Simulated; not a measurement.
# SrCo2As2 (I4/mmm): equation of state

An exercise on one series of results from a longer session: the logs are not shown, and one member is left open.

Method: DFT PBE, scalar-relativistic, plane waves, PAW.

These runs use a low cutoff (300 eV) and a coarse mesh on purpose, to show what cheap settings give: their numbers aren't properties of the material.

**Starting point**

Symmetry: I4/mmm, No. 139, tetragonal system. Conventional cell: a = 3.951 Å, b = 3.951 Å, c = 11.714 Å, α = 90.00°, β = 90.00°, γ = 90.00°. Sr (site symmetry 4/mmm) is surrounded by 8 As at 3.27 Å and 8 Co at 3.53 Å. Around Co (site symmetry -4m2) lie 4 As at 2.32 Å. As (site symmetry 4mm) is surrounded by 4 Co at 2.32 Å and 4 Sr at 3.27 Å.

Coordinates:

```xyz
5
Lattice="-1.9757 1.9757 5.8571 1.9757 -1.9757 5.8571 1.9757 1.9757 -5.8571" Properties=species:S:1:pos:R:3 pbc="T T T"
Sr    0.0000    0.0000    0.0000
Co    0.0000    1.9757    2.9286
Co    1.9757    0.0000    2.9286
As    0.0000    0.0000    4.1506
As    0.0000    0.0000    7.5637
```

An earlier run at PBE left this cell at 18.289 Å³/atom and 0.00 GPa (6×6×6 mesh).

Volume factors to run: 0.980, 1.020, 0.960, 1.040.

Set-up of the first run:

Input file input.yaml:

```yaml
crystal:
  lattice:
    - [-1.9623998798, 1.9623998798, 5.817817724]
    - [1.9623998798, -1.9623998798, 5.817817724]
    - [1.9623998798, 1.9623998798, -5.817817724]
  atoms:
    - { symbol: Sr, position: [0.0, 0.0, 0.0] }
    - { symbol: Co, position: [0.75, 0.25, 0.5], spin: 0.53 }
    - { symbol: Co, position: [0.25, 0.75, 0.5], spin: 0.53 }
    - { symbol: As, position: [0.3543202521, 0.3543202521, 0.0] }
    - { symbol: As, position: [0.6456797479, 0.6456797479, 0.0] }
basis:
  ecutwfc: 300
  ecutrho_ratio: 4
kpoints:
  mp_grid: { grid: [6, 6, 6] }
hamiltonian:
  xc: pbe
scf:
  occupations: { method: gaussian, width: 0.05 }
output:
  forces: true
  stress: true
  eigenvalues: true
  populations: true
magnetization:
  spin_polarized: true
relax:
  f_tol: 0.01
  max_steps: 40
  cell: { stress_tol: 0.1, fix: [volume] }
```

Command:

```console
$ dft run input.yaml --threads 1 --pin off --max-ram 2560MiB --backend cpu --events-out ev --progress --plain --runs-dir out
```

Steps of the session up to this table: At 0.980 of the relaxed volume; At 1.020 of the relaxed volume; At 0.960 of the relaxed volume; Volume × 1.040.

One of the session's tables, all rows but one given; the rest of the session is left out.

It belongs to the step «Energy and pressure against volume». 

| volume (Å³/atom) | energy (meV/atom) | pressure (GPa) | moment of atom 2 (μB) |
| --- | --- | --- | --- |
| 17.558 | 8.23 | 3.01 | 0.46 |
| 17.924 | 2.73 | 1.51 | 0.47 |
| 18.289 | 0.00 | 0.00 | 0.48 |
| 18.655 | ? | ? | ? |
| 19.021 | 7.94 | -2.48 | 0.52 |

Q: Estimate the row for volume (Å³/atom) = 18.655 from the others.

Worked estimate for «energy (meV/atom)». A straight line through the neighbours (18.289, 0.00) and (19.021, 7.94) gives 0.00 + (7.94 − 0.00) × (18.655 − 18.289) / (19.021 − 18.289) = 3.97; a parabola fitted to 3 rows on both sides gives 1.73.

**Answer.** energy (meV/atom): 1.23; pressure (GPa): -1.28; moment of atom 2 (μB): 0.50. In «energy (meV/atom)» the line misses by +2.74 and the parabola by +0.50.

Limits of these values: Warnings in the runs' records: cutoff below recommended, stability check not made.

Run times: 5 of the runs behind this (inputs of 5 atoms) took 2.2 to 7 min of wall time each (median 4.8 min), on one thread of AMD EPYC 7571. The hosts were shared, and the program was a development build.
